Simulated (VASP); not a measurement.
## Mg2Ge: single point with PBE

Mg2Ge:

```
Ge Mg
1.0
     0.00000    3.18900    3.18900
     3.18900    0.00000    3.18900
     3.18900    3.18900    0.00000
Ge Mg
1 2
Direct
  0.00000 0.00000 0.00000
  0.75000 0.75000 0.75000
  0.25000 0.25000 0.25000
```

| Item | Value |
| --- | --- |
| Program | VASP 6.6.1 |
| Task | single point |
| Functional | PBE |
| Potentials or basis | VASP PAW PBE potentials, release 64 (Ge_d, Mg_pv) |
| Cutoff | 520 eV |
| k mesh | 7 × 7 × 7 |
| Occupations | gaussian, width 0.05 eV |
| Spin | no spin polarisation |
| Further INCAR settings | ALGO = Normal; EDIFF = 1.00e-06; NBANDS = 22 |

* Pressure: 1.1 GPa
* Band gap on the k mesh: 0.28 eV, indirect (least direct gap 1.06 eV)

Levels at points of the mesh, in eV from the valence-band top:
| k point | band 12 | band 13 | band 14 | band 15 | band 16 | band 17 | band 18 | band 19 |
| --- | --- | --- | --- | --- | --- | --- | --- | --- |
| (0.00, 0.00, 0.00) | -9.76 | 0.00 | 0.00 | 0.00 | 1.06 | 2.83 | 2.83 | 2.83 |

It took 26 s on 1 thread of Intel(R) Xeon(R) Platinum 8259CL CPU @ 2.50GHz (Skylake/Cascade Lake), on a shared host, peak memory 0.21 GiB.

Caveat: an odd mesh through Γ misses points on the zone boundary, where band edges often lie. A hybrid or GW would open this gap; PBE tends to underestimate it.
